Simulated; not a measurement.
# Hf: the effect of functional

The system is Hf.

```
CELL_PARAMETERS angstrom
4.96233 0.00000 0.00000
-2.48116 4.29750 0.00000
0.00000 0.00000 3.08623
ATOMIC_POSITIONS crystal
Hf 0.00000 0.00000 0.00000
Hf 0.33333 0.66667 0.50000
Hf 0.66667 0.33333 0.50000
```

This isn't the form of Hf at room conditions, which is hcp.

Alike in all runs:

```yaml
Program: an electronic-structure code
Task: band structure
Potentials_or_basis: all-electron LAPW, scalar-relativistic
Cutoff: 247 eV (chosen from the basis error)
Basis_error_allowed: 0.002 eV/atom
k_mesh: 6 × 6 × 9
Occupations: fermi-dirac, width 0.05 eV
Spin: no spin polarisation
```

```csv
functional,pressure (GPa)
PBEsol,?
LDA,-6.6
r2SCAN,0.7
```

What does the run with functional PBEsol give?

Pressure -2.7 GPa.

Timing: 3 timed runs behind this (inputs of 3 atoms) took 31 to 36 s of wall time each, on 2 threads of Intel Xeon Platinum 8488C (Sapphire Rapids). The hosts were shared, and the program was a development build.
